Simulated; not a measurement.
Input and command of a plane-wave DFT calculation:

```yaml
crystal:
  lattice:
    - [3.798949, 0.0, 0.0]
    - [0.0, 1.806697, 2.139481]
    - [0.0, -1.806697, 2.139481]
  atoms:
    - { symbol: Ti, position: [0.0, 0.044836, 0.044836] }
    - { symbol: Si, position: [0.5, 0.556664, 0.556664] }
basis:
  ecutwfc: 420
kpoints:
  mp_grid: { grid: [12, 16, 16] }
hamiltonian:
  xc: pbe
scf:
  occupations: { method: fixed }
output:
  forces: true
  stress: true
  eigenvalues: true
```

```bash
dft run input.yaml --threads 1 --pin off --max-ram 2560MiB --backend cpu --events-out ev --progress --plain --runs-dir out
```

Processor: Arm Neoverse V1, 1 thread, on a host shared with other jobs.

Question: How long does it run, and how much memory does it take?

Answer: About 25 s on 1 thread of Arm Neoverse V1, on a shared host, peak memory 0.49 GiB. It solves 12 bands at 511 k points (the mesh reduced by the symmetry that the task leaves, which can be less than the crystal's) with about 573 plane waves, in 6 SCF iterations.
